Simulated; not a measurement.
Debugging densities of the highest filled and lowest empty bands of AlP, space group F-43m (the DFT code, driven from Python).

`alp_partial.py`:
```python
"""Densities of the top valence and bottom conduction bands of AlP."""

import itertools

import dft as az
import numpy as np

alp = (
    az.Lattice.from_parameters(3.854439, 3.854439, 3.854439, alpha=60.0, beta=60.0, gamma=60.0)
    .atom("Al", (0.0, 0.0, 0.0))
    .atom("P", (0.25, 0.25, 0.25))
)

base = alp.calculation()
base = base.basis(470)
base = base.functional(az.Functional.LDA)
base = base.kpoints(spacing=0.44)
base = base.correlation("mp2")
base = base.occupations("fixed")
base = base.band_densities([("v2", "v1"), ("c1", "c2")])
res = base.run(threads=1, pin="off")
rep = res.report
# share of each window within a sphere about each atom, summed on the grid
cell = np.asarray(res.lattice.cell_ang)
for names, window in zip([("v2", "v1"), ("c1", "c2")], res.band_densities().windows):
    density = window.outcome.density
    rho = density.channels[0].density_e_per_ang3
    axes = density.fft_grid_basis @ cell
    points = np.stack(np.meshgrid(*(np.arange(n) / n for n in rho.shape), indexing="ij"), axis=-1)
    print("bands", names, "electrons", np.round(window.outcome.n_electrons, 3), "peak", round(float(rho.max()), 3), "e/A^3")
    for index, site in enumerate(res.lattice.sites):
        offset = points - np.asarray(site.position_ang) @ np.linalg.inv(axes)
        offset -= np.round(offset)
        distance = np.min([np.linalg.norm((offset + image) @ axes, axis=-1) for image in itertools.product((-1, 0, 1), repeat=3)], axis=0)
        print(f"   {index} {site.symbol:2s} {100 * rho[distance < 1.0].sum() / rho.sum():5.1f} % within 1.0 A")
```

```console
$ python alp_partial.py
Traceback (most recent call last):
  File "alp_partial.py", line 21, in <module>
    res = base.run(threads=1, pin="off")
  ...
dft.RefusalError: invalid value for `correlation`: it needs basis.gaussian or hamiltonian.integrals
```
(Library frames cut from the traceback.)

What is wrong, and how is it mended?

The fault: a wavefunction method is asked of a plane-wave crystal. The change:

```diff
--- before
+++ after
@@ -17,3 +17,2 @@
 base = base.kpoints(spacing=0.44)
-base = base.correlation("mp2")
 base = base.occupations("fixed")
```

After the fix:

```console
$ python alp_partial.py
bands ('v2', 'v1') electrons [4.] peak 0.394 e/A^3
   0 Al   8.3 % within 1.0 A
   1 P   29.6 % within 1.0 A
bands ('c1', 'c2') electrons [4.] peak 0.238 e/A^3
   0 Al  13.0 % within 1.0 A
   1 P   16.4 % within 1.0 A
```

Of the deposited cell: the entry's cell lengths or inner coordinates differ somewhat from later room-temperature determinations. The starting cell is as deposited in a crystallographic database; the results hold for this polymorph, which needn't be the stable one. The windows are summed over all k-points with every state counted as full, the empty ones too; where a window cuts a degenerate level its bands share the weight. Values near the nuclei depend on the potentials. It ran for 1.1 s on 1 thread of Arm Neoverse V2, with other jobs on the host, peak memory 0.32 GiB.
